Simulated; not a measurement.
Method: DFT PBE, scalar-relativistic, plane waves, PAW. Settings: cutoff 420 eV, Γ-centred meshes spaced at most about 0.3 Å⁻¹, and about 0.25 Å⁻¹ or finer for metals (2π included), Gaussian smearing. No spin polarisation.

All energies are static (0 K, no zero-point motion).

Two relaxed structures of MoP:

A.

Space group P4/nmm:1 (No. 129). a = 3.423 Å, b = 3.423 Å, c = 5.103 Å, α = 90.00°, β = 90.00°, γ = 90.00°
```tsv
atom	site	symmetry	x	y	z
Mo	2c	4mm	0.0000	0.5000	0.3423
P	2a	-4m2	0.0000	0.0000	0.0000
```

B.

Space group P6_3/mmc (No. 194). a = 4.089 Å, b = 4.089 Å, c = 4.912 Å, α = 90.00°, β = 90.00°, γ = 120.00°
```
atom  site  symmetry       x       y       z
  Mo    2d      -6m2  0.3333  0.6667  0.7500
   P    2c      -6m2  0.3333  0.6667  0.2500
```

Task: Which is lower in energy, and by how much?

Result: B is lower, by 36 meV/atom. A has the litharge type, space group P4/nmm (No. 129), 15.0 Å³/atom and no gap on its mesh; B has space group P6_3/mmc (No. 194), 17.8 Å³/atom and no gap. Counting P atoms around Mo (those within 1.25 times the shortest such distance or 1.15 times the sum of covalent radii), A has Mo 4 and B has Mo 5. A holds P–P nets (shortest 2.42 Å); in B the shortest P–P distance is 3.41 Å. The lower one is the more open, so pressure narrows the difference. In A, around Mo lie 4 P at 2.45 Å; around P lie 4 P at 2.42 Å and 4 Mo at 2.45 Å. In B, Mo is surrounded by 5 P at 2.36–2.46 Å; P has 5 Mo at 2.36–2.46 Å. Both come from invented guesses. The lowest form computed isn't among them: it has the tungsten carbide type, space group P-6m2 (No. 187), 14.5 Å³/atom, is reached from a cell as deposited in COD and lies 0.60 eV/atom below the best shown.

Cells relaxed within their symmetry can be saddle points. Some candidate types were left out of the draw beforehand, so a known form may be missing.
